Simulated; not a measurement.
## MnRh: the effect of functional

Crystal: MnRh.

```
Rh Mn
1.0
     3.06416    0.00000    0.00000
     0.00000    3.06416    0.00000
     0.00000    0.00000    3.06416
Rh Mn
1 1
Direct
  0.50000 0.50000 0.50000
  0.00000 0.00000 0.00000
```

The cell isn't the ideal one: volume scaled by 1.02.

Alike in all runs:

| Item | Value |
| --- | --- |
| Program | unnamed code |
| Task | single point |
| Potentials or basis | built-in PAW |
| k mesh | 9 × 9 × 9 |
| Occupations | fermi-dirac, width 0.05 eV |
| Spin | collinear spin, ferromagnetic start |
| Starting moments | [0.6, 4.0] μB |

```csv
functional,cutoff,pressure (GPa),moment (μB)
LDA,420 eV (not typed: the program's choice for these potentials),-19.2,4.08
PBEsol,420 eV (not typed: the program's choice for these potentials),?,?
r2SCAN,500 eV (not typed: the program's choice for these potentials),-6.8,4.17
```

**Question.** What does the run with functional PBEsol give?

**Answer.** Pressure -13.1 GPa; moment 4.09 μB.

Caveats: the PAW data sets come from PBE, with cores solved anew for the run's functional, which leaves a small shift of forces and pressure; the magnetic or orbital state may not be the lowest (some runs).

Wall times with 2 atoms in the input: PBEsol single point, 4.4 s; LDA single point, 4.6 s; r2SCAN single point, 9 s. They ran on one thread of Intel Xeon at 2.3 GHz. This isn't a like-for-like benchmark. The hosts were shared, and the program was a development build.
